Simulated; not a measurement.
**LiNbO2: one atom moved along a line**

The calculation used DFT r2SCAN, scalar-relativistic, plane waves, PAW. Cutoff 500 eV, Γ-centred 12×12×4 k-points, Gaussian smearing of 0.05 eV. No spin polarisation. Energies are free energies at this smearing, counted from the undisturbed cell; pressure is positive in compression.

The undisturbed cell (relaxed at this level; it needn't be the usual structure):

```xyz
8
Lattice="2.9034 0.0000 0.0000 -1.4517 2.5144 0.0000 0.0000 0.0000 10.4353" Properties=species:S:1:pos:R:3 pbc="T T T"
Li    0.0000    0.0000    0.0000
Li    0.0000    0.0000    5.2177
Nb    0.0000    1.6763    7.8265
Nb    1.4517    0.8381    2.6088
O     0.0000    1.6763    1.2854
O     1.4517    0.8381    6.5030
O     0.0000    1.6763    3.9323
O     1.4517    0.8381    9.1499
```

Atom 1 (Li) is moved by x along the Cartesian unit vector (-0.687, -0.397, 0.609); the cell and all other atoms stay fixed.

```json
{"x (Å)": "-0.1000", "ΔE (meV/cell)": "16.1"}
{"x (Å)": "-0.0333", "ΔE (meV/cell)": "1.8"}
{"x (Å)": "0.0000", "ΔE (meV/cell)": "0.0"}
{"x (Å)": "0.0167", "ΔE (meV/cell)": "0.4"}
{"x (Å)": "0.0500", "ΔE (meV/cell)": "4.0"}
{"x (Å)": "0.0667", "ΔE (meV/cell)": "7.1"}
{"x (Å)": "0.0833", "ΔE (meV/cell)": "11.1"}
```

By symmetry 0.1000 repeats -0.1000, -0.0667 repeats 0.0667, 0.0333 repeats -0.0333 in energy, with the opposite slope along the path.

Cost: 7 of the runs behind this (r2SCAN single point; inputs of 8 atoms) took 15 to 26 s of wall time each (median 20 s), on 2 threads of Intel Xeon 6975P-C (Granite Rapids) or Intel Xeon Platinum 8259CL (Skylake/Cascade Lake). Launch command: `dft run input.yaml --threads 2 --pin off --max-ram 5120MiB --backend cpu --events-out ev --progress --plain --runs-dir out`. The hosts were shared, so the times are rough. The program was a development build.
